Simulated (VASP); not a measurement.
**CaZn3 under changes of volume**

One of the cells (20.771 Å³/atom); the others are scaled copies at fixed shape and fractional positions:

```xyz
4
Lattice="4.3635 0.0000 0.0000 0.0000 4.3635 0.0000 0.0000 0.0000 4.3635" Properties=species:S:1:pos:R:3 pbc="T T T"
Zn    0.0000    2.1818    2.1818
Zn    2.1818    0.0000    2.1818
Zn    2.1818    2.1818    0.0000
Ca    0.0000    0.0000    0.0000
```

The cell comes from a database or a generator and needn't be the stable form of this composition.

- Program: VASP 6.6.1
- Functional: PBE
- Potentials or basis: VASP PAW PBE potentials, release 64 (Zn, Ca_sv)
- Cutoff: 520 eV
- k mesh: 6 × 6 × 6
- Occupations: fermi-dirac, width 0.05 eV
- Spin: no spin polarisation

```tsv
volume (Å³/atom)	energy over the lowest point (meV/atom)	pressure (GPa)
19.142	10.66	3.1
19.549	4.27	2.0
19.956	?	?
20.771	0.00	-0.7
21.178	2.58	-1.3
21.586	6.76	-1.9
```

Q: What does the run at 19.956 Å³/atom give?

A: Energy over the lowest point 0.57 meV/atom; pressure 1.0 GPa.

Worked out: A Birch-Murnaghan fit of order 3 (a polynomial in V^(-2/3)) to the other rows has its minimum at 20.41 Å³/atom with B0 = V·E''(V) = 40 GPa and B' = 5.6. It gives 0.58 meV/atom at 19.956 Å³/atom, against the run's 0.57, and -dE/dV = 1.0 GPa, against 1.0.

Energies are extrapolated to zero smearing.

Run times: 6 timed runs behind this (PBE equation of state; inputs of 4 atoms) took 27 to 42 s of wall time each (median 31 s), on one MPI rank of Intel Xeon Platinum 8488C (Sapphire Rapids). Launch command: `mpirun -np 1 vasp_std > vasp.out`. The hosts were shared, so the times are rough.
